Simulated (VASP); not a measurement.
A run of VASP 6.6.1:

INCAR

```
PREC     = Accurate       # precision mode
ENCUT    = 600            # plane-wave cutoff, eV
EDIFF    = 1E-7           # SCF threshold, eV
ISMEAR   = 0              # smearing method
SIGMA    = 0.02           # smearing width, eV
LREAL    = False          # projectors in reciprocal space
LASPH    = True           # aspherical terms in the spheres
NELM     = 100            # most SCF steps
ALGO     = Normal         # electronic algorithm
ISIF     = 3              # what is computed and relaxed
LWAVE    = False          # write WAVECAR
LCHARG   = False          # write CHGCAR
GGA      = PE             # functional
IBRION   = 2              # ionic algorithm
NSW      = 100            # ionic steps
EDIFFG   = -0.005         # ionic threshold
```

File KPOINTS:

```
Automatic mesh
0
Gamma
  6 6 6
```

File POSCAR:

```
RbCl
1.0
    3.9359705100      0.0000000000      0.0000000000
    0.0000000000      3.9359705100      0.0000000000
    0.0000000000      0.0000000000      3.9359705100
Rb Cl
1 1
Direct
    0.0000000000      0.0000000000      0.0000000000
    0.5000000000      0.5000000000      0.5000000000
```

Potentials or basis: VASP PAW PBE potentials, release 64 (Rb_sv, Cl).

Command:

```console
$ cat potpaw_PBE.64/Rb_sv/POTCAR potpaw_PBE.64/Cl/POTCAR > POTCAR
$ mpirun -np 1 vasp_std > vasp.out
```

Hardware: 1 thread of Intel(R) Xeon(R) Platinum 8488C (Sapphire Rapids), with other jobs on the host.

Problem. How long does it take, and how much memory?

Solution. Wall time 31 s on 1 thread of Intel(R) Xeon(R) Platinum 8488C (Sapphire Rapids) (shared host), peak memory 0.19 GiB. Counts: scf iterations 40, k points 20, ion steps 4.
